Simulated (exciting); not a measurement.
# TiAu (Pm-3m) in exciting: runs at scaled volumes

Single points of TiAu at other volumes, in PBEsol.

Program: exciting sodium. These are calculated values, not measurements. Logs are shortened: lines on timing, memory, paths and dates and some standing lists are left out, and cuts for length are marked.

**1. The crystal as given**

The structure is cubic, space group Pm-3m (No. 221). Conventional cell: a = 3.254 Å, b = 3.254 Å, c = 3.254 Å, α = 90.00°, β = 90.00°, γ = 90.00°. Au (site symmetry m-3m) is surrounded by 8 Ti at 2.82 Å. Ti (site symmetry m-3m) is surrounded by 8 Au at 2.82 Å.

Measurements of this composition are mostly on another form, of space group No. 51.

**2. Equation of state, PBEsol, 16.54 Å³/atom (volume scaled by 0.96)**

Contents of input.xml:

```xml
<input>
  <title>TiAu</title>
  <structure speciespath="./" tshift="false">
    <crystal scale="1">
      <basevect>6.066061745974 0.000000000000 0.000000000000</basevect>
      <basevect>0.000000000000 6.066061745974 0.000000000000</basevect>
      <basevect>0.000000000000 0.000000000000 6.066061745974</basevect>
    </crystal>
    <species speciesfile="Au.xml" rmt="2.3">
      <atom coord="0.000000000000 0.000000000000 0.000000000000"/>
    </species>
    <species speciesfile="Ti.xml" rmt="2">
      <atom coord="0.500000000000 0.500000000000 0.500000000000"/>
    </species>
  </structure>
  <groundstate do="fromscratch" ngridk="8 8 8" rgkmax="9" gmaxvr="14" lmaxapw="10" lmaxmat="10" lmaxvr="8" xctype="GGA_PBE_SOL" stype="Fermi Dirac" swidth="0.00183747" nempty="18" ValenceRelativity="iora*" epsengy="1e-05" epspot="1e-05" maxscl="60" outputlevel="normal"/>
</input>
```

Potentials or basis: all-electron LAPW+lo, shipped species files, valence relativity iora*.

Command:

```sh
$ OMP_NUM_THREADS=1 exciting_smp
```

INFO.OUT:

```text
================================================================================
EXCITING SODIUM started
[... 10 lines left out ...]

 Lattice vectors (cartesian) :
      6.0660617460      0.0000000000      0.0000000000
      0.0000000000      6.0660617460      0.0000000000
      0.0000000000      0.0000000000      6.0660617460

 Reciprocal lattice vectors (cartesian) :
      1.0357931670      0.0000000000      0.0000000000
      0.0000000000      1.0357931670      0.0000000000
      0.0000000000      0.0000000000      1.0357931670

 Unit cell volume                           :     223.2135116459
 Brillouin zone volume                      :       1.1112688099

 Species :    1 (Au)
     parameters loaded from                 :    Au.xml
     name                                   :    gold
     nuclear charge                         :     -79.00000000
     electronic charge                      :      79.00000000
     atomic mass                            :  359048.05590000
     muffin-tin radius                      :       2.30000000
     # of radial points in muffin-tin       :     450

     atomic positions (lattice) :
       1 :   0.00000000  0.00000000  0.00000000

 Species :    2 (Ti)
     parameters loaded from                 :    Ti.xml
     name                                   :    titanium
     nuclear charge                         :     -22.00000000
     electronic charge                      :      22.00000000
     atomic mass                            :   87256.20311000
     muffin-tin radius                      :       2.00000000
     # of radial points in muffin-tin       :     350

     atomic positions (lattice) :
       1 :   0.50000000  0.50000000  0.50000000

 Total number of atoms per unit cell        :       2

 Spin treatment                             :    spin-unpolarised

 Number of Bravais lattice symmetries       :      48
 Number of crystal symmetries               :      48

 k-point grid                               :       8    8    8
 Total number of k-points                   :      35
 k-point set is reduced with crystal symmetries

 R^MT_min * |G+k|_max (rgkmax)              :       9.00000000
 Species with R^MT_min                      :       2 (Ti)
 Maximum |G+k| for APW functions            :       4.50000000
 Maximum |G| for potential and density      :      14.00000000

 G-vector grid sizes                        :      30    30    30
 Total number of G-vectors                  :   10395

 Maximum angular momentum used for
     APW functions                          :      10
     computing H and O matrix elements      :      10
     potential and density                  :       8
     inner part of muffin-tin               :       2

 Total nuclear charge                       :    -101.00000000
 Total electronic charge                    :     101.00000000
 Total core charge                          :      58.00000000
 Total valence charge                       :      43.00000000

 Number of empty states                     :      18
 Total number of valence states             :      40

 Maximum Hamiltonian size                   :     399
 Maximum number of plane-waves              :     360
 Total number of local-orbitals             :      39

 Exchange-correlation type                  :      22
     PBEsol, Phys. Rev. Lett. 100, 136406 (2008)
     Generalised gradient approximation (GGA)

 Smearing scheme                            :    Fermi-Dirac
 Smearing width                             :       0.00183747

 Using multisecant Broyden potential mixing
[... 6 lines left out ...]
* Groundstate module started                                                   *
********************************************************************************
 Output level for this task is set to normal

++++++++++++++++++++++++++++++++++++++++++++++++++++++++++++++++++++++++++++++++
[... 5 lines left out ...]
+ SCF iteration number :    1                                                  +
++++++++++++++++++++++++++++++++++++++++++++++++++++++++++++++++++++++++++++++++
 Total energy                               :    -19854.31885872
 _______________________________________________________________
 Fermi energy                               :         0.43008859
 Kinetic energy                             :     22769.05672383
 Coulomb energy                             :    -42222.62720765
 Exchange energy                            :      -394.20786330
 Correlation energy                         :        -6.54051161

 DOS at Fermi energy (states/Ha/cell)       :       105.03119210

 Electron charges :
     core                                   :        58.00000000
     core leakage                           :         0.00157319
     valence                                :        43.00000000
     interstitial                           :         5.17324025
     charge in muffin-tin spheres :
                  atom     1    Au          :        76.13687952
                  atom     2    Ti          :        19.68988023
     total charge in muffin-tins            :        95.82675975
     total charge                           :       101.00000000
[... 238 lines left out ...]
 Electron charges :
     core                                   :        58.00000000
     core leakage                           :         0.00143112
     valence                                :        43.00000000
     interstitial                           :         4.69939894
     charge in muffin-tin spheres :
                  atom     1    Au          :        76.83264211
                  atom     2    Ti          :        19.46795895
     total charge in muffin-tins            :        96.30060106
     total charge                           :       101.00000000

 RMS change in effective potential (target) :  0.688706E-02  ( 0.100000E-04)
 Absolute change in total energy   (target) :   1.44072      ( 0.100000E-04)
 Charge distance                   (target) :  0.112797E-02  ( 0.100000E-04)

++++++++++++++++++++++++++++++++++++++++++++++++++++++++++++++++++++++++++++++++
[... 35 further cycles ...]
+ SCF iteration number :   46                                                  +
++++++++++++++++++++++++++++++++++++++++++++++++++++++++++++++++++++++++++++++++
 Total energy                               :    -19895.55158439
 _______________________________________________________________
 Fermi energy                               :         0.42461806
 Kinetic energy                             :     22740.34970328
 Coulomb energy                             :    -42234.47187471
 Exchange energy                            :      -394.88270960
 Correlation energy                         :        -6.54670337

 DOS at Fermi energy (states/Ha/cell)       :       107.10211645

 Electron charges :
     core                                   :        58.00000000
     core leakage                           :         0.00142784
     valence                                :        43.00000000
     interstitial                           :         4.69320306
     charge in muffin-tin spheres :
                  atom     1    Au          :        76.84623377
                  atom     2    Ti          :        19.46056316
     total charge in muffin-tins            :        96.30679694
     total charge                           :       101.00000000
[... 242 lines left out ...]
 Electron charges :
     core                                   :        58.00000000
     core leakage                           :         0.00142784
     valence                                :        43.00000000
     interstitial                           :         4.69320426
     charge in muffin-tin spheres :
                  atom     1    Au          :        76.84623485
                  atom     2    Ti          :        19.46056089
     total charge in muffin-tins            :        96.30679574
     total charge                           :       101.00000000

 RMS change in effective potential (target) :  0.230636E-07  ( 0.100000E-04)
 Absolute change in total energy   (target) :  0.107603E-05  ( 0.100000E-04)
 Charge distance                   (target) :  0.471762E-09  ( 0.100000E-04)

++++++++++++++++++++++++++++++++++++++++++++++++++++++++++++++++++++++++++++++++
| Convergency criteria checked for the last 2 iterations                       +
| Convergence targets achieved. Performing final SCF iteration                 +
++++++++++++++++++++++++++++++++++++++++++++++++++++++++++++++++++++++++++++++++
 Total energy                               :    -19895.55383228
 _______________________________________________________________
 Fermi energy                               :         0.42461818
 Kinetic energy                             :     22740.34915766
 Coulomb energy                             :    -42234.47351675
 Exchange energy                            :      -394.88276939
 Correlation energy                         :        -6.54670380

 DOS at Fermi energy (states/Ha/cell)       :       107.10215931

 Electron charges :
     core                                   :        58.00000000
     core leakage                           :         0.00142784
     valence                                :        43.00000000
     interstitial                           :         4.69320421
     charge in muffin-tin spheres :
                  atom     1    Au          :        76.84623483
                  atom     2    Ti          :        19.46056096
     total charge in muffin-tins            :        96.30679579
     total charge                           :       101.00000000

++++++++++++++++++++++++++++++++++++++++++++++++++++++++++++++++++++++++++++++++
[... 7 lines left out ...]

--------------------------------------------------------------------------------
- CAUTION! Warnings have been written in file WARNING.OUT !                    -
--------------------------------------------------------------------------------
================================================================================
| EXCITING SODIUM stopped                                                      =
================================================================================
```

Wall time 7.2 min (1 thread of Arm Neoverse V2, shared host); peak memory 0.13 GiB.

What came out:

```
Free energy                                       : -541385.6316 eV
Band gap on the k mesh                            : none (metal or under the smearing width)
All electrons inside the program's atomic spheres : Au 76.85; Ti 19.46 (radii Au 2.3, Ti 2.0 bohr)
```

Caveat: the log's total energy holds no entropy term; the free energy is that total less TS from the occupations; the basis of Au and Ba changes in steps between geometries, so energy differences can be off by several meV.

**3. Equation of state, PBEsol, 16.88 Å³/atom (volume scaled by 0.98)**

input.xml, as its differences from that of step 2:

```diff
@@ -4,5 +4,5 @@
     <crystal scale="1">
-      <basevect>6.066061745974 0.000000000000 0.000000000000</basevect>
-      <basevect>0.000000000000 6.066061745974 0.000000000000</basevect>
-      <basevect>0.000000000000 0.000000000000 6.066061745974</basevect>
+      <basevect>6.107897976719 0.000000000000 0.000000000000</basevect>
+      <basevect>0.000000000000 6.107897976719 0.000000000000</basevect>
+      <basevect>0.000000000000 0.000000000000 6.107897976719</basevect>
     </crystal>
```

Potentials or basis: all-electron LAPW+lo, shipped species files, valence relativity iora*.

Command:

```sh
$ OMP_NUM_THREADS=1 exciting_smp
```

It took 4.4 min on 1 thread of Arm Neoverse V2, shared host; peak memory 0.13 GiB.

The run converged. Its results:

| Quantity | Value |
| --- | --- |
| Free energy | -541385.6050 eV |
| Band gap on the k mesh | none (metal or under the smearing width) |
| All electrons inside the program's atomic spheres | Au 76.83; Ti 19.45 (radii Au 2.3, Ti 2.0 bohr) |

Caveat: the log's total energy holds no entropy term; the free energy is that total less TS from the occupations; the basis of Au and Ba changes in steps between geometries, so energy differences can be off by several meV.

**4. Equation of state, PBEsol, 17.23 Å³/atom**

input.xml, as its differences from that of step 3:

```diff
@@ -4,5 +4,5 @@
     <crystal scale="1">
-      <basevect>6.107897976719 0.000000000000 0.000000000000</basevect>
-      <basevect>0.000000000000 6.107897976719 0.000000000000</basevect>
-      <basevect>0.000000000000 0.000000000000 6.107897976719</basevect>
+      <basevect>6.149168809532 0.000000000000 0.000000000000</basevect>
+      <basevect>0.000000000000 6.149168809532 0.000000000000</basevect>
+      <basevect>0.000000000000 0.000000000000 6.149168809532</basevect>
     </crystal>
```

Command:

```sh
$ OMP_NUM_THREADS=1 exciting_smp
```

Run time: 3 min. Hardware: 1 thread of Arm Neoverse V2, shared host; peak memory 0.13 GiB.

The run converged. Its results:

```
Free energy                                       : -541385.6045 eV
Band gap on the k mesh                            : none (metal or under the smearing width)
All electrons inside the program's atomic spheres : Au 76.82; Ti 19.44 (radii Au 2.3, Ti 2.0 bohr)
```

Caveat: the log's total energy holds no entropy term; the free energy is that total less TS from the occupations; the basis of Au and Ba changes in steps between geometries, so energy differences can be off by several meV.

**5. Equation of state, PBEsol, 17.57 Å³/atom (volume scaled by 1.02)**

input.xml, as its differences from that of step 4:

```diff
@@ -4,5 +4,5 @@
     <crystal scale="1">
-      <basevect>6.149168809532 0.000000000000 0.000000000000</basevect>
-      <basevect>0.000000000000 6.149168809532 0.000000000000</basevect>
-      <basevect>0.000000000000 0.000000000000 6.149168809532</basevect>
+      <basevect>6.189892968578 0.000000000000 0.000000000000</basevect>
+      <basevect>0.000000000000 6.189892968578 0.000000000000</basevect>
+      <basevect>0.000000000000 0.000000000000 6.189892968578</basevect>
     </crystal>
```

Potentials or basis: all-electron LAPW+lo, shipped species files, valence relativity iora*.

Command:

```sh
$ OMP_NUM_THREADS=1 exciting_smp
```

INFO.OUT:

```text
================================================================================
EXCITING SODIUM started
[... 10 lines left out ...]

 Lattice vectors (cartesian) :
      6.1898929686      0.0000000000      0.0000000000
      0.0000000000      6.1898929686      0.0000000000
      0.0000000000      0.0000000000      6.1898929686

 Reciprocal lattice vectors (cartesian) :
      1.0150717208      0.0000000000      0.0000000000
      0.0000000000      1.0150717208      0.0000000000
      0.0000000000      0.0000000000      1.0150717208

 Unit cell volume                           :     237.1643561327
 Brillouin zone volume                      :       1.0459000563

 Species :    1 (Au)
     parameters loaded from                 :    Au.xml
     name                                   :    gold
     nuclear charge                         :     -79.00000000
     electronic charge                      :      79.00000000
     atomic mass                            :  359048.05590000
     muffin-tin radius                      :       2.30000000
[... 359 lines left out ...]
 Fermi energy                               :         0.39120090
 Kinetic energy                             :     22740.16392292
 Coulomb energy                             :    -42234.34491027
 Exchange energy                            :      -394.84297491
 Correlation energy                         :        -6.53860001
[... 266 lines left out ...]
 RMS change in effective potential (target) :  0.371787E-07  ( 0.100000E-04)
 Absolute change in total energy   (target) :  0.582077E-10  ( 0.100000E-04)
 Charge distance                   (target) :  0.504968E-09  ( 0.100000E-04)

++++++++++++++++++++++++++++++++++++++++++++++++++++++++++++++++++++++++++++++++
| Convergency criteria checked for the last 2 iterations                       +
| Convergence targets achieved. Performing final SCF iteration                 +
++++++++++++++++++++++++++++++++++++++++++++++++++++++++++++++++++++++++++++++++
 Total energy                               :    -19895.55215921
 _______________________________________________________________
 Fermi energy                               :         0.39119569
 Kinetic energy                             :     22740.16845733
 Coulomb energy                             :    -42234.33926335
 Exchange energy                            :      -394.84275559
 Correlation energy                         :        -6.53859760

 DOS at Fermi energy (states/Ha/cell)       :       115.89476003

 Electron charges :
     core                                   :        58.00000000
     core leakage                           :         0.00142349
     valence                                :        43.00000000
     interstitial                           :         4.77338595
     charge in muffin-tin spheres :
                  atom     1    Au          :        76.80240505
                  atom     2    Ti          :        19.42420900
     total charge in muffin-tins            :        96.22661405
     total charge                           :       101.00000000

++++++++++++++++++++++++++++++++++++++++++++++++++++++++++++++++++++++++++++++++
[... 7 lines left out ...]

--------------------------------------------------------------------------------
- CAUTION! Warnings have been written in file WARNING.OUT !                    -
--------------------------------------------------------------------------------
================================================================================
| EXCITING SODIUM stopped                                                      =
================================================================================
```

Run time: 4.6 min. Hardware: 1 thread of Arm Neoverse V2, shared host; peak memory 0.13 GiB.

Results:

```
Free energy                                       : -541385.5885 eV
Band gap on the k mesh                            : none (metal or under the smearing width)
All electrons inside the program's atomic spheres : Au 76.80; Ti 19.42 (radii Au 2.3, Ti 2.0 bohr)
```

Caveat: the log's total energy holds no entropy term; the free energy is that total less TS from the occupations; the basis of Au and Ba changes in steps between geometries, so energy differences can be off by several meV.

**6. Equation of state, PBEsol, 17.92 Å³/atom (volume scaled by 1.04)**

input.xml, as its differences from that of step 5:

```diff
@@ -4,5 +4,5 @@
     <crystal scale="1">
-      <basevect>6.189892968578 0.000000000000 0.000000000000</basevect>
-      <basevect>0.000000000000 6.189892968578 0.000000000000</basevect>
-      <basevect>0.000000000000 0.000000000000 6.189892968578</basevect>
+      <basevect>6.230088204997 0.000000000000 0.000000000000</basevect>
+      <basevect>0.000000000000 6.230088204997 0.000000000000</basevect>
+      <basevect>0.000000000000 0.000000000000 6.230088204997</basevect>
     </crystal>
```

Potentials or basis: all-electron LAPW+lo, shipped species files, valence relativity iora*.

Command:

```sh
$ OMP_NUM_THREADS=1 exciting_smp
```

Run time: 4.4 min. Hardware: 1 thread of Arm Neoverse V2, shared host; peak memory 0.13 GiB.

Results (log left out):

- Free energy: -541385.5406 eV
- Band gap on the k mesh: none (metal or under the smearing width)
- All electrons inside the program's atomic spheres: Au 76.79; Ti 19.41 (radii Au 2.3, Ti 2.0 bohr)

Caveat: the log's total energy holds no entropy term; the free energy is that total less TS from the occupations; the basis of Au and Ba changes in steps between geometries, so energy differences can be off by several meV.
